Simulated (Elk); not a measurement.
The system is Ge.

```
Ge
1.0
     0.00000    2.82891    2.82891
     2.82891    0.00000    2.82891
     2.82891    2.82891    0.00000
Ge
2
Direct
  0.75000 0.75000 0.75000
  0.50000 0.50000 0.50000
```

Base run:

```yaml
Program: Elk 11.2.3 (patched build)
Functional: r2SCAN
Potentials_or_basis: APW+lo
rgkmax: 8
k_mesh: 8 × 8 × 8
Occupations: fermi-dirac, width 0.05 eV
Spin: spin-orbit coupling, no magnetisation
```

Its results: band gap on the k mesh 0.38 eV, indirect (least direct gap 0.39 eV).

Q: The run is repeated on the same cell with these changes: spin from spin-orbit coupling, no magnetisation to no spin polarisation; tasks from [0, 21] to [0, 21, 33, 43, 53]. What comes out?

A: Band gap on the k mesh 0.47 eV, indirect (least direct gap 0.48 eV).

Caveats: this program builds an approximate local potential for meta-GGAs, so gaps lie well below those of generalised Kohn-Sham codes, and volumes and moduli can be off by 1 to 2 % and 10 %; spin-orbit coupling enters by a second variation, which tends to give splittings of heavy p shells too low and no reliable volumes (some runs).

Not every run made on this cell is shown here.

Wall times with 2 atoms in the input: r2SCAN band structure, 38 s; r2SCAN band structure with spin-orbit coupling, 2.9 min. They ran on 4 threads of AMD EPYC 9R45 (Zen 5). Launch command: `OMP_NUM_THREADS=4 elk`. The times give a sense of scale, and aren't a controlled comparison. The hosts were shared, so the times are rough.
